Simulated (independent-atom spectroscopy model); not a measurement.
# ZnIn₂Te₄: photoelectron survey

Material: ZnIn₂Te₄, density 5.831 g/cm³ (from a cell in the Crystallography Open Database). Simulated survey. Each area is atoms × Dirac-Hartree-Slater cross section × dipole angular factor (unpolarised light) × TPP-2M mean free path, with flat transmission and tabulated elemental binding energies, so there are no chemical shifts. The TPP-2M gap parameter is set to 0, which shortens the paths if the solid is an insulator. At this photon energy non-dipole terms are ignored and TPP-2M is extrapolated. Listed are full shells bound by more than 14 eV, with kinetic energy above 150 eV and area above 1 % of the strongest (a doublet is listed only if both partners pass the cuts on binding and kinetic energy, and then whole if its stronger partner passes 1 %); Auger lines and the 2s levels of N, O and F are left out, and shallow levels are bands in real solids.

Conditions: photon energy 9251.7 eV, 54.7° between source and analyser.

| binding energy (eV) | assignment | relative intensity |
| --- | --- | --- |
| 40.4 | Te 4d5/2 | 1.0 |
| 41.9 | Te 4d3/2 | 0.76 |
| 73.5 | In 4p | 2.8 |
| 103.3 | Te 4p | 7.9 |
| 122.9 | In 4s | 1.8 |
| 169.4 | Te 4s | 4.4 |
| 443.9 | In 3d5/2 | 2.1 |
| 451.4 | In 3d3/2 | 1.5 |
| 573.0 | Te 3d5/2 | 6.4 |
| 583.4 | Te 3d3/2 | 4.7 |
| 665.3 | In 3p3/2 | 9.7 |
| 703.2 | In 3p1/2 | 5.6 |
| 820.8 | Te 3p3/2 | 24.9 |
| 827.2 | In 3s | 8.2 |
| 870.8 | Te 3p1/2 | 14.4 |
| 1006.0 | Te 3s | 19.0 |
| 1021.8 | Zn 2p3/2 | 2.8 |
| 1044.9 | Zn 2p1/2 | 1.5 |
| 1196.2 | Zn 2s | 5.3 |
| 3730.0 | In 2p3/2 | 42.7 |
| 3938.0 | In 2p1/2 | 24.1 |
| 4238.0 | In 2s | 26.7 |
| 4341.0 | Te 2p3/2 | 100.0 |
| 4612.0 | Te 2p1/2 | 56.2 |
| 4939.0 | Te 2s | 53.6 |
